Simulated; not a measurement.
## Computed properties of SrTl

```xyz
2
Lattice="4.0320 0.0000 0.0000 0.0000 4.0320 0.0000 0.0000 0.0000 4.0320" Properties=species:S:1:pos:R:3 pbc="T T T"
Sr    0.0000    0.0000    0.0000
Tl    2.0160    2.0160    2.0160
```

Atoms are numbered in the order listed.

The cell is COD entry 1540774, as deposited and not checked against the literature; nothing was relaxed. It is an old determination, and later ones may differ.

Spin–orbit coupling is left out, though it moves levels of the heavy atoms by tenths of an eV or more.

All numbers are computed: DFT, PBE, all-electron LAPW, scalar-relativistic; DFT, PBE, PAW with the program's default frozen-core files, scalar-relativistic.

For LAPW: a Γ-centred 8×8×8 k mesh, Fermi–Dirac smearing of 0.05 eV, basis error target 0.5 meV/atom, no spin polarisation. PAW takes a cutoff of 420 eV at this cell. The runs share mesh, smearing and spin set-up. Values come from LAPW unless marked.

```json
{
 "Pressure at this cell": "1.69 GPa",
 "Band gap": "none: with an odd electron count and no spin polarisation the bands can't all be full, a metal in this set-up (spin order or a larger cell could open a gap)",
 "Density of states at the Fermi level (0.2 eV bin)": "1.40 states/eV per cell",
 "Löwdin charges (with 0.22 e of the cell spilling out of the atomic basis, so their sizes and signs hang on that basis)": "Sr1 1.64, Tl2 -1.42 e",
 "Bader charges (from the PAW run)": "Sr1 +1.20, Tl2 -1.20 e",
 "Volume per atom": "32.77 Å³"
}
```

Cost: of two timed runs behind this (inputs of 2 atoms), the shorter needed 21 s of wall time and the longer 41 s, on one thread of Intel Xeon Platinum 8175M (Skylake/Cascade Lake). Launch command: `dft run input.yaml --threads 1 --pin off --max-ram 2048MiB --backend cpu --events-out ev --progress --plain --runs-dir out`. The hosts were shared, so the times are rough. The program was a development build.
